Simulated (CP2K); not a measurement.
The system is BaC2.

```xyz
3
Lattice="4.7875 0.0000 0.0000 0.7308 4.7314 0.0000 -2.7591 -2.3657 3.1162" Properties=species:S:1:pos:R:3 pbc="T T T"
Ba    0.0000    0.0000    0.0000
C     2.2790    1.9540    0.0000
C     3.2393    2.7774    0.0000
```

The cell comes from a database or a generator and needn't be the stable form of this composition.

Base run:

| Quantity | Value |
| --- | --- |
| Program | CP2K 2026.2 |
| Functional | TB-mBJ |
| Potentials or basis | POTENTIAL_UZH Ba GTH-PBE-q10, C GTH-PBE-q4; TZVP-MOLOPT-PBE-GTH basis |
| Density cutoff | 9184 eV |
| k mesh | 9 × 9 × 9 |
| Occupations | fermi-dirac, width 0.05 eV |
| Spin | no spin polarisation |

Its results: band gap on the k mesh 2.16 eV, indirect (least direct gap 2.58 eV).

Task: The run is repeated on the same cell with these changes: functional from TB-mBJ to PBEsol; density cutoff from 9184 eV to 6123 eV; cutoff of the grids from 675 Ry to 450 Ry. What comes out?

Result: Band gap on the k mesh 1.52 eV, indirect (least direct gap 2.27 eV).

Caveats: spin-orbit coupling is left out, which moves the levels of the heavy elements; the basis of atomic orbitals isn't converged, which shifts pressures, moduli and gaps; this is a model potential without an energy functional, so only levels have meaning (some runs).

A k mesh can miss the band edges.

Wall time of the runs with 3 atoms in the input: PBEsol band structure, 73 s; TB-mBJ band structure, 3.7 min. They ran on one thread of AMD EPYC 9R45 (Zen 5). Launch command: `OMP_NUM_THREADS=1 cp2k.psmp -i bac2_bands.inp -o bac2_bands.out`. This isn't a like-for-like benchmark. The hosts were shared with other jobs.
